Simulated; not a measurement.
# InSe (R3m): settings compared

The runs below take InSe through relaxation of cell and atoms, with revPBE, PBEsol, revPBE+D3(BJ).

Program: an electronic-structure code. These are calculated values, not measurements. Logs are shortened: lines on timing, memory, paths and dates and some standing lists are left out, and cuts for length are marked.

### 1 Starting point

The structure is trigonal, space group R3m (No. 160). The conventional cell has a = 4.000 Å, b = 4.000 Å, c = 25.320 Å, α = 90.00°, β = 90.00°, γ = 120.00°. Around In (site symmetry 3m) lie 3 Se at 2.63 Å and 1 In at 2.82 Å. In (site symmetry 3m) is surrounded by 3 Se at 2.64 Å and 1 In at 2.82 Å. Around Se (site symmetry 3m) lie 3 In at 2.63 Å. Se (site symmetry 3m) is surrounded by 3 In at 2.64 Å.

### 2 Relaxation of cell and atoms, revPBE

Contents of input.yaml:

```yaml
crystal:
  lattice:
    - [2.0, 1.1547005384, 8.44]
    - [-2.0, 1.1547005384, 8.44]
    - [0.0, -2.3094010768, 8.44]
  atoms:
    - { symbol: In, position: [0.8886, 0.8886, 0.8886] }
    - { symbol: In, position: [0.0, 0.0, 0.0] }
    - { symbol: Se, position: [0.1719, 0.1719, 0.1719] }
    - { symbol: Se, position: [0.3835, 0.3835, 0.3835] }
hamiltonian:
  xc: revpbe
  pseudopotentials: { kind: paw }
kpoints:
  mp_grid: { grid: [8, 8, 8] }
scf:
  occupations: { method: fermi_dirac, width: 0.05 }
output:
  forces: true
  stress: true
relax:
  f_tol: 0.01
  max_steps: 40
  cell: { stress_tol: 0.05 }
```

Potentials or basis: built-in PAW.

On the command line:

```
$ dft run input.yaml --threads 2 --pin off --max-ram 5632MiB --backend cpu --events-out ev --progress --plain --runs-dir out
```

The log of the run:

```text
Warning: RAYON_NUM_THREADS=2 ignored (pool sized by the plan → 2); use --threads N
basis.fft_grid_basis auto: the FFT boxes are laid along the combinations [[1, 0, -1], [0, 1, -1], [0, 0, 1]] of the cell's own vectors, 4.000, 4.000 and 8.750 Å long. The dense box has 27×27×60 points. Along the cell's own vectors, as sized, it would have 60×60×60, 4.94 times as many. Of the 6 symmetry operations that the crystal satisfies within crystal.symmetry.tolerance (time reversal apart; of a slab, those that keep its plane) the dense box along the cell's own vectors carries 6, and the one as laid loses 4 of those. basis.fft_grid_basis: typed keeps the cell's own vectors: state it where this run's energies or levels are differenced outside the engine with another run's, or held beside a run that keeps those vectors.
Engine: dft, x86_64-unknown-linux-gnu
Pseudopotentials: kind: paw
Pseudopotential: In, paw, valence charge 13, recommended cutoff 420 eV (normal), In.paw
Pseudopotential: Se, paw, valence charge 16, recommended cutoff 420 eV (normal), Se.paw
Functional definition: revPBE
  parameter kappa = 1.245
  parameter beta = 0.06672455060314922
  exchange = pbe_x(kappa = kappa, mu = beta*pi^2/3)
  correlation = pbe_c(beta = beta)
Crystal: 4 atoms, lattice volume = 116.948 Å³
Basis set: ecut = 420 eV, 2309 PW (Γ), FFT grids on a1−a3, a2−a3, a3, exchange–correlation on 54×54×120 points (8 copies of the dense FFT grid, shifted against one another)
Bands: 35, of which v1, the nominal top of the filled ones, is band 29 counted from 1 (28 counted from 0)
Symmetry: 6 space group operations
Space group: R3m (ITA 160), of the structure as read, at distance tolerance 4.9e-5 Å
k-points: 65 of 512 (time reversal used)
Non-local potential: In, projectors of the file, l = 0: 2, l = 1: 2, l = 2: 2, l = 3: 2
Non-local potential: Se, projectors of the file, l = 0: 2, l = 1: 2, l = 2: 3, l = 3: 1
PAW form: soft (Blöchl's): semilocal exchange-correlation on the pseudo side does not see the compensation charge
PAW frozen core: In, regenerated for the run's functional, and the local potential with it (the file was generated under x = pbe(κ = 0.804, μ = 0.2195149727645171), c = pbe(β = 0.06672455060314922))
PAW frozen core: Se, regenerated for the run's functional, and the local potential with it (the file was generated under x = pbe(κ = 0.804, μ = 0.2195149727645171), c = pbe(β = 0.06672455060314922))
PAW one-centre angular grid: In, 590 points (default); XC on 64 Gauss nodes
PAW one-centre angular grid: Se, 590 points (default); XC on 64 Gauss nodes
Initial density: superposition of atomic densities (neutral atoms: chi_scale 0, normalization atom), corrected by the library's trained network
Initial wavefunctions: pseudopotential atomic-orbital guess
Functional: x = revpbe(κ = 1.245, μ = 0.2195149727645171), c = pbe(β = 0.06672455060314922)
SCF iter   1: F=—  HF=-22156.476638 eV  |F-HF|=—  |Δ(HF+E_count)|=         —  Δρ=2.40e-3  dr2=7.68e-3  ethr=1.77e-3  ⟨swp⟩=6.7  Hψ=9291  notcnv=0
preconditioner: auto → Resta (q_TF=auto, 2.427 Å⁻¹)  ε∞=3.3  [insulator: Δε(μ)=0.532 eV  Ē_g=14.074 eV  σ=0.050 eV  W_gap=0.99  n_scr=30 (ndim 8)  ℏωp=21.2 eV  f_vac=0.086  D(μ)=0.00/eV (n_scr^D=0)  ε∞_Penn≈3.3]
SCF iter   2: F=—  HF=-22156.473087 eV  |F-HF|=—  |Δ(HF+E_count)|=   3.55e-3  Δρ=7.32e-4  dr2=4.73e-4  ethr=1.32e-5  ⟨swp⟩=2.0  Hψ=4072  notcnv=0  defer=7
SCF iter   3: F=—  HF=-22156.473326 eV  |F-HF|=—  |Δ(HF+E_count)|=   2.40e-4  Δρ=4.30e-4  dr2=1.63e-4  ethr=8.16e-7  ⟨swp⟩=2.0  Hψ=2615  notcnv=0  defer=7
SCF iter   4: F=—  HF=-22156.473529 eV  |F-HF|=—  |Δ(HF+E_count)|=   2.02e-4  Δρ=9.14e-5  dr2=1.35e-5  ethr=2.81e-7  ⟨swp⟩=2.0  Hψ=2789  notcnv=0  defer=7
SCF iter   5: F=—  HF=-22156.473527 eV  |F-HF|=—  |Δ(HF+E_count)|=   1.30e-6  Δρ=3.64e-5  dr2=3.35e-6  ethr=2.32e-8  ⟨swp⟩=2.0  Hψ=4089  notcnv=0  defer=7
SCF iter   6: F=—  HF=-22156.473535 eV  |F-HF|=—  |Δ(HF+E_count)|=   7.84e-6  Δρ=1.03e-5  dr2=1.84e-7  ethr=5.78e-9  ⟨swp⟩=2.3  Hψ=3071  notcnv=0  defer=7
SCF iter   7: F=-22156.473536 eV  HF=-22156.473536 eV  |F-HF|=3.88e-8  |Δ(HF+E_count)|=   8.81e-7  Δρ=3.06e-6  dr2=1.42e-8  ethr=1.72e-10  ⟨swp⟩=5.0  Hψ=7845  notcnv=0
SCF 1 converged in 7 iterations: F = -22156.473536 eV  dr2 = 1.42e-8
relax step   1: F+E_penalty+E_count = -22156.47353615 eV  Δ(F+E_penalty+E_count) = +0.000e0 eV  max|allowed force component| = 3.926e-1 eV/Å  Δτ_max = 0.0000 Å  P = +4.021 GPa  Ω = 116.948 Å³  (7 SCF iters, dr2 threshold 1.00e-7 eV, accepted)
Crystal: 4 atoms, lattice volume = 134.523 Å³
Basis set: ecut = 420 eV, 2579 PW (Γ), FFT grids on a1−a3, a2−a3, a3, exchange–correlation on 54×54×120 points (8 copies of the dense FFT grid, shifted against one another)
Initial density: handed on by an earlier stage of this run
Initial wavefunctions: those handed on with the density
iter 1 solved again at ethr=9.53e-4 eV; its pass at ethr=3.10e-3 eV (dr2=5.53e-1 eV) is discarded
SCF iter   1: F=—  HF=-22156.753748 eV  |F-HF|=—  |Δ(HF+E_count)|=         —  Δρ=1.26e-2  dr2=5.51e-1  ethr=9.53e-4  ⟨swp⟩=1.0  Hψ=13971  notcnv=0
preconditioner: auto → Resta (q_TF=auto, 2.371 Å⁻¹)  ε∞=3.1  [insulator: Δε(μ)=0.469 eV  Ē_g=13.615 eV  σ=0.050 eV  W_gap=0.98  n_scr=30 (ndim 8)  ℏωp=19.7 eV  f_vac=0.189  D(μ)=0.00/eV (n_scr^D=0)  ε∞_Penn≈3.1]
[... 181 lines left out ...]
SCF iter   6: F=—  HF=-22156.696286 eV  |F-HF|=—  |Δ(HF+E_count)|=   4.29e-8  Δρ=1.34e-6  dr2=5.54e-9  ethr=6.13e-11  ⟨swp⟩=2.0  Hψ=4160  notcnv=0
SCF iter   7: F=—  HF=-22156.696286 eV  |F-HF|=—  |Δ(HF+E_count)|=   8.33e-9  Δρ=5.37e-7  dr2=6.69e-10  ethr=9.54e-12  ⟨swp⟩=3.0  Hψ=4546  notcnv=0
SCF iter   8: F=—  HF=-22156.696286 eV  |F-HF|=—  |Δ(HF+E_count)|=   1.01e-9  Δρ=1.24e-7  dr2=4.99e-11  ethr=1.15e-12  ⟨swp⟩=2.0  Hψ=3513  notcnv=0
SCF iter   9: F=-22156.696286 eV  HF=-22156.696286 eV  |F-HF|=3.64e-11  |Δ(HF+E_count)|=  2.91e-11  Δρ=8.79e-8  dr2=3.90e-11  ethr=1.00e-12  ⟨swp⟩=5.0  Hψ=9213  notcnv=0
SCF 15 converged in 9 iterations: F = -22156.696286 eV  dr2 = 3.90e-11
relax step  15: F+E_penalty+E_count = -22156.69628580 eV  Δ(F+E_penalty+E_count) = -4.174e-5 eV  max|allowed force component| = 1.834e-4 eV/Å  Δτ_max = 0.0040 Å  P = -0.000 GPa  Ω = 159.281 Å³  energy of the carried Pulay correction = -2.186e-3 eV  (9 SCF iters, accepted)
Basis set: ecut = 420 eV, 3065 PW (Γ), FFT grids on a1−a3, a2−a3, a3, exchange–correlation on 60×60×150 points (8 copies of the dense FFT grid, shifted against one another)
iter 1 solved again at ethr=1.11e-6 eV; its pass at ethr=3.10e-3 eV (dr2=6.45e-4 eV) is discarded
SCF iter   1: F=—  HF=-22156.683411 eV  |F-HF|=—  |Δ(HF+E_count)|=         —  Δρ=7.07e-4  dr2=5.01e-4  ethr=1.11e-6  ⟨swp⟩=2.8  Hψ=13950  notcnv=0
preconditioner: auto → Resta (q_TF=auto, 2.306 Å⁻¹)  ε∞=2.8  [insulator: Δε(μ)=1.108 eV  Ē_g=13.681 eV  σ=0.050 eV  W_gap=1.00  n_scr=36 (ndim 8)  ℏωp=18.1 eV  f_vac=0.282  D(μ)=0.00/eV (n_scr^D=0)  ε∞_Penn≈2.8]
SCF iter   2: F=—  HF=-22156.693969 eV  |F-HF|=—  |Δ(HF+E_count)|=   1.06e-2  Δρ=3.52e-4  dr2=6.00e-5  ethr=8.64e-7  ⟨swp⟩=3.0  Hψ=3850  notcnv=0  defer=1
SCF iter   3: F=—  HF=-22156.695810 eV  |F-HF|=—  |Δ(HF+E_count)|=   1.84e-3  Δρ=2.04e-4  dr2=3.46e-5  ethr=1.03e-7  ⟨swp⟩=3.0  Hψ=3777  notcnv=0  defer=2
SCF iter   4: F=—  HF=-22156.696775 eV  |F-HF|=—  |Δ(HF+E_count)|=   9.65e-4  Δρ=1.25e-4  dr2=2.98e-5  ethr=5.96e-8  ⟨swp⟩=3.0  Hψ=3499  notcnv=0  defer=2
SCF iter   5: F=—  HF=-22156.698259 eV  |F-HF|=—  |Δ(HF+E_count)|=   1.48e-3  Δρ=4.37e-5  dr2=9.12e-6  ethr=5.14e-8  ⟨swp⟩=3.0  Hψ=3692  notcnv=0  defer=5
SCF iter   6: F=—  HF=-22156.698526 eV  |F-HF|=—  |Δ(HF+E_count)|=   2.67e-4  Δρ=9.71e-6  dr2=1.27e-6  ethr=1.57e-8  ⟨swp⟩=2.5  Hψ=3206  notcnv=0  defer=5
SCF iter   7: F=—  HF=-22156.698531 eV  |F-HF|=—  |Δ(HF+E_count)|=   5.30e-6  Δρ=4.03e-6  dr2=2.35e-7  ethr=2.20e-9  ⟨swp⟩=2.0  Hψ=2639  notcnv=0  defer=5
SCF iter   8: F=—  HF=-22156.698531 eV  |F-HF|=—  |Δ(HF+E_count)|=   1.93e-7  Δρ=1.31e-6  dr2=2.68e-8  ethr=4.05e-10  ⟨swp⟩=2.0  Hψ=2652  notcnv=0  defer=5
SCF iter   9: F=—  HF=-22156.698531 eV  |F-HF|=—  |Δ(HF+E_count)|=   5.83e-9  Δρ=3.38e-7  dr2=2.87e-10  ethr=4.63e-11  ⟨swp⟩=2.0  Hψ=2725  notcnv=0  defer=5
SCF iter  10: F=—  HF=-22156.698531 eV  |F-HF|=—  |Δ(HF+E_count)|=  2.40e-10  Δρ=1.08e-7  dr2=5.33e-11  ethr=1.00e-12  ⟨swp⟩=2.4  Hψ=3420  notcnv=0  defer=5
SCF iter  11: F=-22156.698531 eV  HF=-22156.698531 eV  |F-HF|=2.91e-11  |Δ(HF+E_count)|=  1.46e-11  Δρ=7.32e-8  dr2=2.70e-11  ethr=1.00e-12  ⟨swp⟩=5.0  Hψ=7835  notcnv=0
SCF 16 converged in 11 iterations: F = -22156.698531 eV  dr2 = 2.70e-11
relax step  16: F+E_penalty+E_count = -22156.69853107 eV  Δ(F+E_penalty+E_count) = -2.245e-3 eV  max|allowed force component| = 7.521e-4 eV/Å  Δτ_max = 0.0000 Å  P = +0.006 GPa  Ω = 159.281 Å³  stress off target by 2.49e-2 GPa  SCF on the basis re-selected at this cell (its energy is not comparable with the rows above)  (11 SCF iters)
basis re-selected at this cell: Δ(F+E_penalty+E_count) = -2.245e-3 eV, ΔP = +0.006 GPa vs the last step (what re-selecting the basis moved, of the pressure what is left beyond the Pulay correction that the steps carried, after the strain that the cell walked since its last selection, with what the two solves' SCF thresholds leave and, on support functions, any second-order correction that the steps lacked; it is no measure of the basis error at this ecutwfc). The dense FFT grid was sized anew with the basis: this SCF ran on 30×30×75 points, the steps before it on 30×30×72, so part of this shift can come from that change (see relax.cell in the input reference). This SCF's stress stands 2.49e-2 GPa from its target on what of the cell is left free (relax.cell.stress_tol is 5.00e-2 GPa) and its largest allowed force component is 7.52e-4 eV/Å (relax.f_tol is 1.00e-2 eV/Å): within both
SCF converged after 11 iterations
Free energy (F): -22156.698531 eV
Harris-Foulkes:  -22156.698531 eV  (|F-HF|=2.91e-11)
Internal energy: -22156.698531 eV  (E = F + TS)
E sigma→0 (E₀):  -22156.698531 eV
Entropy (-TS):   -0.000000 eV (-0.000 meV/atom)
Fermi energy:    4.107457 eV
--- Per-component energies (eV) ---
  E_band       = -1093.675938
  E_kinetic    = 719.184241
  E_local      = -10759.122493  (includes V_loc(G=0)·N_el)
  E_nonlocal   = -459.718524
  E_hartree    = 4982.113674
  E_xc         = -638.135177
  E_vxc        = -391.479530  (∫ρ·V_xc dr)
  E_paw        = -12152.427676  (= ΣΔE_a)
  E_vpaw       = -166.765828  (= ΣTr[D̂ρ^β])
  E_aug_tail   = -0.001144  (compensation charges beyond the density's cutoff)
  E_ewald      = -3848.293217
  E_core_change = -0.298216  (= ΣΔE_core)
  E_smearing   = -0.000000  (= −TS)
  E_closure    = 0.000000  (closes the sum)
  Σ components = -22156.698531   (vs F -22156.698531, Δ=0.00e0)
--- Forces (eV/Å), atoms counted from 1 ---
  atom   1  In    -0.00000000    -0.00000000    -0.00058528
  atom   2  In    -0.00000000    -0.00000000     0.00066085
  atom   3  Se     0.00000000     0.00000000     0.00067771
  atom   4  Se     0.00000000     0.00000000    -0.00075175
  max |Σ_I F_I| component: 1.54e-6 eV/Å
--- Stress (GPa, compression-positive) ---
       -0.003167       0.000000       0.000000
        0.000000      -0.003167       0.000000
        0.000000       0.000000       0.024901
  P = ⅓ Tr σ = 0.0062 GPa (0.062 kbar)
--- Relaxed structure (14 steps of the walk, 14 accepted, 2 SCFs on fresh bases) ---
  F+E_penalty+E_count = -22156.69853107 eV   max|allowed force component| = 7.521e-4 eV/Å   (the final SCF, on the basis selected at the relaxed cell)
  cell:  # Å, volume = 159.2806 Å³
    - [2.0666185077100003, 1.193162751738632, 10.765933189687786]
    - [-2.0666185077100003, 1.193162751738632, 10.765933189687786]
    - [2.3323288545826648e-33, -2.386325503477263, 10.765933189687786]
  atoms:
    - { symbol: In, position: [0.9001970931001548, 0.9001970931001548, 0.9001970931001546] }
    - { symbol: In, position: [-0.011530382632477935, -0.011530382632477935, -0.011530382632477949] }
    - { symbol: Se, position: [0.1942981195075997, 0.1942981195075997, 0.19429811950759973] }
    - { symbol: Se, position: [0.36103517002472374, 0.36103517002472374, 0.36103517002472374] }
```

Wall time 6.9 min (2 threads of Intel Xeon at 2.50GHz (Skylake/Cascade Lake), shared host); peak memory 0.61 GiB.

What came out:

```
Free energy                            : -22156.6985 eV
Relaxed volume                         : 39.82 Å³/atom
Relaxed cell                           : a = 11.027 Å, b = 11.027 Å, c = 11.027 Å, α = 21.60°, β = 21.60°, γ = 21.60°
Space group after relaxing (to 0.05 Å) : R3m (No. 160)
Energy gained by relaxing              : 56.2 meV/atom
Ionic steps                            : 16
Pressure after relaxing                : 0.0 GPa
Band gap on the k mesh                 : 1.16 eV
```

The path:
```csv
step,energy change (eV),largest force (eV/Å),volume (Å³)
1,0.0000,0.3926,116.95
2,-0.1561,0.3008,134.52
3,-0.1776,0.1793,136.74
4,-0.1950,0.1335,138.60
5,-0.2037,0.0456,143.14
6,-0.2046,0.0056,143.39
7,-0.2046,0.0007,143.88
8,-0.2134,0.0024,143.88
9,-0.2171,0.0123,146.61
10,-0.2199,0.0233,149.73
11,-0.2213,0.0060,152.11
12,-0.2228,0.0136,158.08
13,-0.2228,0.0019,158.61
14,-0.2227,0.0011,159.57
15,-0.2227,0.0002,159.28
16,-0.2250,0.0008,159.28
```

Final structure:
```yaml
crystal:
  lattice:
    - [2.06662, 1.19316, 10.76593]
    - [-2.06662, 1.19316, 10.76593]
    - [0.00000, -2.38633, 10.76593]
  atoms:
    - { symbol: In, position: [0.90020, 0.90020, 0.90020] }
    - { symbol: In, position: [0.98847, 0.98847, 0.98847] }
    - { symbol: Se, position: [0.19430, 0.19430, 0.19430] }
    - { symbol: Se, position: [0.36104, 0.36104, 0.36104] }
```

Caveat: the volume moved by over 15 %; the plane-wave basis is chosen anew once the cell has moved, so the energies of steps on either side of that aren't comparable; spin-orbit coupling is left out, which moves the levels of the heavy elements; the volume moved by +36 % from the deposited cell, more than functionals usually miss; the PAW data sets come from PBE, with cores solved anew for the run's functional, which leaves a small shift of forces and pressure.

### 3 Relaxation of cell and atoms, PBEsol

input.yaml: that of step 2 with these lines changed.

```diff
@@ -11,3 +11,3 @@
 hamiltonian:
-  xc: revpbe
+  xc: pbesol
   pseudopotentials: { kind: paw }
```

Potentials or basis: built-in PAW.

On the command line:

```
$ dft run input.yaml --threads 2 --pin off --max-ram 5632MiB --backend cpu --events-out ev --progress --plain --runs-dir out
```

It took 2 min on 2 threads of Intel Xeon at 2.50GHz (Skylake/Cascade Lake), shared host; peak memory 0.53 GiB.

The run converged. Its results:

```
Free energy                            : -21901.1599 eV
Relaxed volume                         : 29.33 Å³/atom
Relaxed cell                           : a = 8.740 Å, b = 8.740 Å, c = 8.740 Å, α = 26.52°, β = 26.52°, γ = 26.52°
Space group after relaxing (to 0.05 Å) : R3m (No. 160)
Energy gained by relaxing              : 1.6 meV/atom
Ionic steps                            : 5
Pressure after relaxing                : 0.0 GPa
Band gap on the k mesh                 : 0.37 eV
```

Step by step:
```
step  energy change (eV)  largest force (eV/Å)  volume (Å³)
   1              0.0000                0.3001       116.95
   2             -0.0059                0.0337       117.27
   3             -0.0061                0.0129       117.56
   4             -0.0062                0.0009       117.33
   5             -0.0062                0.0009       117.33
```

Final structure:
```
In Se
1.0
     2.00469    1.15741    8.42799
    -2.00469    1.15741    8.42799
     0.00000   -2.31482    8.42799
In Se
2 2
Cartesian
  0.0000 0.0000 22.4881
  0.0000 0.0000 -0.0192
  0.0000 0.0000 4.3555
  0.0000 0.0000 9.6857
```

Caveat: the plane-wave basis is chosen anew once the cell has moved, so the energies of steps on either side of that aren't comparable; spin-orbit coupling is left out, which moves the levels of the heavy elements; the PAW data sets come from PBE, with cores solved anew for the run's functional, which leaves a small shift of forces and pressure.

### 4 Relaxation of cell and atoms, revPBE+D3(BJ)

input.yaml: that of step 3 with these lines changed.

```diff
@@ -11,4 +11,5 @@
 hamiltonian:
-  xc: pbesol
+  xc: revpbe
   pseudopotentials: { kind: paw }
+  dispersion: d3bj
 kpoints:
@@ -20,2 +21,6 @@
   stress: true
+  write_density: true
+  write_potential: true
+  elf: true
+  volumetric_format: npy
 relax:
```

On the command line:

```
$ dft run input.yaml --threads 2 --pin off --max-ram 5632MiB --backend cpu --events-out ev --progress --plain --runs-dir out
```

It took 2.6 min on 2 threads of Intel Xeon at 2.50GHz (Skylake/Cascade Lake), shared host; peak memory 0.55 GiB.

It converged, with:

```yaml
Free_energy: -22158.7596 eV
Relaxed_volume: 28.69 Å³/atom
Relaxed_cell: a = 8.511 Å, b = 8.511 Å, c = 8.511 Å, α = 27.34°, β = 27.34°, γ = 27.34°
Space_group_after_relaxing_to_0.05_Å: R3m (No. 160)
Energy_gained_by_relaxing: 7.3 meV/atom
Ionic_steps: 6
Pressure_after_relaxing: 0.0 GPa
Band_gap_on_the_k_mesh: 0.38 eV, direct
```

Step by step:
| step | energy change (eV) | largest force (eV/Å) | volume (Å³) |
| --- | --- | --- | --- |
| 1 | 0.0000 | 0.3984 | 116.95 |
| 2 | -0.0274 | 0.0762 | 115.20 |
| 3 | -0.0287 | 0.0427 | 114.41 |
| 4 | -0.0295 | 0.0065 | 114.93 |
| 5 | -0.0295 | 0.0005 | 114.77 |
| 6 | -0.0291 | 0.0005 | 114.77 |

Final structure:
```
In Se
1.0
     2.01151    1.16134    8.18803
    -2.01151    1.16134    8.18803
     0.00000   -2.32269    8.18803
In Se
2 2
Direct
  0.88757 0.88757 0.88757
  0.00102 0.00102 0.00102
  0.16841 0.16841 0.16841
  0.38700 0.38700 0.38700
```

Levels at points of the mesh, in eV from the valence-band top:
```
              k point  band 25  band 26  band 27  band 28  band 29  band 30  band 31  band 32  band 33  band 34
   (0.00, 0.00, 0.00)    -1.66    -1.44    -1.44    -1.24    -1.24     1.85     2.12     4.28     4.28     5.02
  (0.00, 0.00, -0.50)    -3.56    -2.52    -2.46    -2.20    -1.68     1.10     2.01     3.71     4.03     4.68
 (0.00, -0.50, -0.50)    -3.29    -2.76    -2.62    -2.01    -1.53     1.06     2.02     3.30     3.52     4.16
(-0.50, -0.50, -0.50)    -1.51    -1.51    -1.16    -1.16     0.00     0.38     2.21     4.16     4.16     5.58
```

Caveat: the plane-wave basis is chosen anew once the cell has moved, so the energies of steps on either side of that aren't comparable; spin-orbit coupling is left out, which moves the levels of the heavy elements; the PAW data sets come from PBE, with cores solved anew for the run's functional, which leaves a small shift of forces and pressure. Expect the measured gap to be larger: semilocal functionals such as revPBE lack the derivative discontinuity.

### 5 The runs side by side

```tsv
level	gap on the mesh (eV)	pressure (GPa)	relaxed volume (Å³/atom)
revPBE	1.16	0.0	39.82
PBEsol	0.37	0.0	29.33
revPBE+D3(BJ)	0.38	0.0	28.69
```

Alike in all rows: task relaxation of cell and atoms; potentials or basis built-in PAW; no spin polarisation; cell relaxed; k mesh 8 × 8 × 8; cutoff (eV) 420; smearing fermi-dirac 0.05 eV.

Caveats: the plane-wave basis is chosen anew once the cell has moved, so the energies of steps on either side of that aren't comparable; spin-orbit coupling is left out, which moves the levels of the heavy elements; the PAW data sets come from PBE, with cores solved anew for the run's functional, which leaves a small shift of forces and pressure; the volume moved by over 15 % (some runs); the volume moved by +36 % from the deposited cell, more than functionals usually miss (some runs).

Total energies depend on the potentials used, so only differences within one code and one set of settings carry meaning.
